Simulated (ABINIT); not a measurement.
TiPd:

```
Pd Ti
1.0
     3.18000    0.00000    0.00000
     0.00000    3.18000    0.00000
     0.00000    0.00000    3.18000
Pd Ti
1 1
Direct
  0.00000 0.00000 0.00000
  0.50000 0.50000 0.50000
```

| Property | Result |
| --- | --- |
| Program | ABINIT 10.8.3 (patched build) |
| Task | single point |
| Functional | PBEsol |
| Potentials or basis | PseudoDojo NC SR PBEsol v0.4.1 standard |
| Cutoff | 1143 eV |
| k mesh | 8 × 8 × 8 |
| Occupations | fermi-dirac, width 0.05 eV |
| Spin | no spin polarisation |

On this cell: pressure -6.9 GPa; largest force zero by symmetry; band gap on the k mesh none (metal or under the smearing width).

The same run follows on a disturbed copy (atoms moved at random, drawn with an rms of 0.05 Å):

```
Pd Ti
1.0
     3.18000    0.00000    0.00000
     0.00000    3.18000    0.00000
     0.00000    0.00000    3.18000
Pd Ti
1 1
Direct
  0.98753 0.00347 0.00229
  0.51128 0.49984 0.50092
```

Q: What does the disturbed cell give?

A: The energy (extrapolated to zero smearing) moves by +4.1 meV/atom; pressure -6.7 GPa; largest force 0.212 eV/Å; band gap on the k mesh none (metal or under the smearing width).

Forces in eV/Å, atoms in the order of the input:
```
Pd   0.209 -0.032 -0.012
Ti  -0.209  0.032  0.012
```

Stress tensor (GPa, compression positive):
```
-6.76 -0.03 -0.01
-0.03 -6.62  0.00
-0.01  0.00 -6.62
```

Of two timed runs behind this (PBEsol single point; inputs of 2 atoms), the shorter took 65 s of wall time and the longer 7.3 min, on one thread of Arm Neoverse V2. Launch command: `abinit run.abi > log 2>&1`. The hosts were shared, so the times are rough.
